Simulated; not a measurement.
**LaS under changes of volume**

One of the cells (25.077 Å³/atom); the others are scaled copies at fixed shape and fractional positions:

```
La S
1.0
     0.00000    2.92700    2.92700
     2.92700    0.00000    2.92700
     2.92700    2.92700    0.00000
La S
1 1
Direct
  0.00000 0.00000 0.00000
  0.50000 0.50000 0.50000
```

```yaml
Program: an electronic-structure code
Functional: RPBE
Dispersion: D3(BJ)+ATM
Potentials_or_basis: all-electron LAPW, point nuclei
Cutoff: 169 eV (chosen from the basis error)
Basis_error_allowed: 0.001 eV/atom
k_mesh: 6 × 6 × 6
Occupations: fermi-dirac, width 0.15 eV
Spin: spin-orbit coupling, no magnetisation
```

```csv
volume (Å³/atom),energy over the lowest point (meV/atom),pressure (GPa)
23.572,0.00,-15.5
24.074,51.53,-17.0
24.575,107.24,-18.2
25.077,166.54,-19.2
25.578,228.90,-20.1
26.080,?,?
26.581,361.08,-21.5
```

**Question.** What does the run at 26.080 Å³/atom give?

**Answer.** Energy over the lowest point 293.89 meV/atom; pressure -20.9 GPa.

Worked out: A Birch-Murnaghan fit of order 3 (a polynomial in V^(-2/3)) to the other rows has no minimum within the range. It gives 293.95 meV/atom at 26.080 Å³/atom, against the run's 293.89, and -dE/dV = -21.1 GPa, against -20.9.

Energies are extrapolated to zero smearing.

Caveats: the k mesh is thin for a metal, which can move the energy by tens of meV per atom; pairwise dispersion overbinds metals, which lowers pressure and volume.

Timing: 7 timed runs behind this (inputs of 2 atoms) took 6.3 to 6.6 s of wall time each (median 6.5 s), on 2 threads of AMD EPYC 9R45 (Zen 5). Launch command: `dft run input.yaml --threads 2 --pin off --max-ram 5120MiB --backend cpu --events-out ev --progress --plain --runs-dir out`. The hosts were shared, so the times are rough. The program was a development build.
